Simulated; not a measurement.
Clean, relaxed (111) surface of Ti, space group Fm-3m (No. 225) (top face towards +c; held atoms: 1, 2, 3, 4):

```yaml
crystal:
  lattice:
    - [5.71028, 0.00000, 0.00000]
    - [-2.85514, 4.94525, 0.00000]
    - [0.00000, 0.00000, 20.66242]
  atoms:
    - { symbol: Ti, position: [0.33333, 0.16667, 0.38718] }
    - { symbol: Ti, position: [0.33333, 0.66667, 0.38718] }
    - { symbol: Ti, position: [0.83333, 0.16667, 0.38718] }
    - { symbol: Ti, position: [0.83333, 0.66667, 0.38718] }
    - { symbol: Ti, position: [0.66667, 0.33333, 0.49591] }
    - { symbol: Ti, position: [0.66667, 0.83333, 0.49591] }
    - { symbol: Ti, position: [0.16667, 0.33333, 0.49591] }
    - { symbol: Ti, position: [0.16667, 0.83333, 0.49591] }
    - { symbol: Ti, position: [0.00000, 0.50000, 0.60443] }
    - { symbol: Ti, position: [0.00000, 0.00000, 0.60443] }
    - { symbol: Ti, position: [0.50000, 0.50000, 0.60443] }
    - { symbol: Ti, position: [0.50000, 0.00000, 0.60443] }
```

Method: DFT PBE+D3(BJ), scalar-relativistic, plane waves, PAW. Cutoff 420 eV; k points 4×4×1 on the computed 15-atom cell (Γ-centred); Gaussian smearing, width 0.10 eV; no spin polarisation. The cell repeats along c with a dipole correction in the vacuum.

COS is put on the top face, one molecule per 28.2 Å², and relaxed from 3 starts; the cell is lengthened along c to keep the vacuum. E_ads is per molecule, from the clean relaxed slab and the free relaxed molecule; negative means bound; no zero-point or thermal terms, forces under 0.04 eV/Å, and the free molecule is spin-polarised where open-shell. Heights count from the highest slab atom. Δp counts per cell along +c.

| start | E_ads (eV) | molecule | lowest atom's height (Å) | shortest contact | Δφ top (eV) | Δp (e·Å) |
| --- | --- | --- | --- | --- | --- | --- |
| heteroatom down, lowest atom S over a bridge Ti-Ti site | -4.36 | splits into CO + S | 1.69 | C–Ti 2.08 Å | +0.95 | -0.162 |
| upright, lowest atom S over a top Ti site | -0.34 | whole | 2.52 | S–Ti 2.52 Å | +0.13 | -0.030 |
| upright, lowest atom O over a bridge Ti-Ti site | -7.05 | splits into CS + O | 0.68 | O–Ti 1.89 Å | +0.23 | -0.054 |

Each end is the local minimum that its start leads to. The pieces were run without spin polarisation.

Spin polarisation was left out, and a magnetic state may lie lower.

The reference crystal is the fcc form of Ti, which isn't its usual structure.

Wall-clock times, where recorded: PBE+D3(BJ) cell relaxation, 2.9 s; PBE+D3(BJ) single point (3 runs, 3 to 15 atoms), 3.4 to 22 s each; PBE+D3(BJ) relaxation (5 runs, 3 to 15 atoms), 15 s to 22 min each. They ran on 4 threads of various Arm Neoverse and Intel Xeon processors. Launch command of the longest: `dft run input.yaml --threads 4 --pin off --max-ram 10240MiB --backend cpu --events-out ev --progress --plain --runs-dir out`. This isn't a like-for-like benchmark. The hosts were shared, so the times are rough. The program was a development build.
